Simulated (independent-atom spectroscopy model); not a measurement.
## CaNi₂As₂: microprobe k-ratios

Material: CaNi₂As₂, density 6.234 g/cm³ (from a DFT-relaxed cell). k-ratios are calculated against notional pure-element standards by Monte Carlo with 8000 tracks; absorption is included, secondary fluorescence is not, and H to Be give no line.

Input settings:

```yaml
task: "epma"
elements: ["Ca", "Ni", "As"]
counts: [1, 2, 2]
density: 6.234   # g/cm^3
beam_energy: 15.0   # keV
take_off_angle: 52.5   # deg
```

Beam 15 keV at normal incidence, take-off angle 52.5°.

```tsv
line	mass share (%)	k-ratio	k / mass fraction	escaping fraction	mean depth (nm)
Ca Kα	13.0	0.137	1.05	0.91	250
Ni Kα	38.2	0.395	1.03	0.99	180
As Lα	48.8	0.317	0.65	0.53	280
```

Run: 0.47 s of CPU time on 1 thread of Intel(R) Xeon(R) Processor @ 2.60GHz (shared host), peak memory 0.87 GiB. The time includes the standards where they had not yet been cached.
